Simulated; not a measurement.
# SrHfO3: the band gap up the ladder of functionals

One table from this session's results is given with a row withheld; the runs are named, their logs left out.

Program: an electronic-structure code. PAW datasets, plane waves. The values are computed, spin-unpolarised, and not measurements.

### The cell

The cell was relaxed beforehand with r2SCAN.

The symmetry is Pm-3m (No. 221, cubic); a = 4.118 Å in the conventional setting, 13.97 Å³ an atom. Around Sr lie 12 O at 2.91 Å; around Hf lie 6 O at 2.06 Å; around O lie 2 Hf at 2.06 Å and 4 Sr at 2.91 Å.

Structure file:

```cif
data_structure
_symmetry_space_group_name_H-M 'Pm-3m'
_symmetry_Int_Tables_number 221
_cell_length_a 4.1181
_cell_length_b 4.1181
_cell_length_c 4.1181
_cell_angle_alpha 90.000
_cell_angle_beta 90.000
_cell_angle_gamma 90.000
_cell_volume 69.84
loop_
_atom_site_label
_atom_site_type_symbol
_atom_site_symmetry_multiplicity
_atom_site_Wyckoff_symbol
_atom_site_fract_x
_atom_site_fract_y
_atom_site_fract_z
_atom_site_occupancy
Sr1 Sr 1 b 0.50000 0.50000 0.50000 1
Hf1 Hf 1 a 0.00000 0.00000 0.00000 1
O1 O 3 d 0.00000 0.50000 0.00000 1
```

The first run:

File input.yaml:

```yaml
crystal:
  lattice:
    - [4.1180609143, 0.0, 0.0]
    - [0.0, 4.1180609143, 0.0]
    - [0.0, 0.0, 4.1180609143]
  atoms:
    - { symbol: Sr, position: [0.5, 0.5, 0.5] }
    - { symbol: Hf, position: [0.0, 0.0, 0.0] }
    - { symbol: O, position: [0.0, 0.5, 0.0] }
    - { symbol: O, position: [0.0, 0.0, 0.5] }
    - { symbol: O, position: [0.5, 0.0, 0.0] }
kpoints:
  mp_grid: { grid: [6, 6, 6] }
  band_path:
    path:
      - [[0.0, 0.0, 0.0], [-1.427213214814e-52, 0.5, 5.449100979948e-70], [0.5, 0.5, -1.948661826191e-35], [0.0, 0.0, 0.0], [0.5, 0.5, 0.5], [-1.427213214814e-52, 0.5, 5.449100979948e-70]]
      - [[0.5, 0.5, 0.5], [0.5, 0.5, -1.948661826191e-35]]
    npoints: 10
hamiltonian:
  xc: pbe
scf:
  occupations: { method: fermi_dirac, width: 0.02 }
  n_extra_bands: 5
output:
  forces: true
  stress: true
  eigenvalues: true
```

The run is started by

```
> dft run input.yaml --threads 4 --pin off --max-ram 6451MiB --backend cpu --events-out ev --progress --plain --runs-dir out
```

Among the steps run: Band structure with PBE; r2SCAN at the same geometry; HSE06 at the same geometry; Single point with PBE+SOC; PBE0 at the same geometry.

One table of the session follows, with a row left open; its other results are not shown here.

| level | gap (eV) |
| --- | --- |
| PBE | 3.82 |
| r2SCAN | 4.37 |
| HSE06 | 5.36 |
| PBE+SOC | ? |
| PBE0 | 6.11 |

Q: Estimate the row for PBE+SOC from the others.

The run gave: gap (eV): 3.73. In the column «gap (eV)» it is the lowest.

Meshes: PBE 6×6×6, r2SCAN 6×6×6, HSE06 4×4×4, PBE+SOC 6×6×6, PBE0 4×4×4

The gap runs from 3.73 eV (PBE+SOC) to 6.11 eV (PBE0). PBE reaches 71 % of the HSE06 value, and r2SCAN 82 %. PBE0 lies 0.76 eV above HSE06, which differs from it by screening the long-range exchange.

Caveats from the session: Warnings in the runs' records: stress scf threshold loose, stress exchange threshold loose.

Run times: 5 timed runs behind this (inputs of 5 atoms) took 0.73 to 14 s of wall time each (median 2.8 s), on 4 threads of AMD EPYC 9R45 (Zen 5). Among them: PBE band structure, 0.73 s; r2SCAN single point, 1.1 s; HSE06 single point, 14 s; PBE0 single point, 14 s. The times give a sense of scale, and aren't a controlled comparison. The hosts were shared, and the program was a development build.
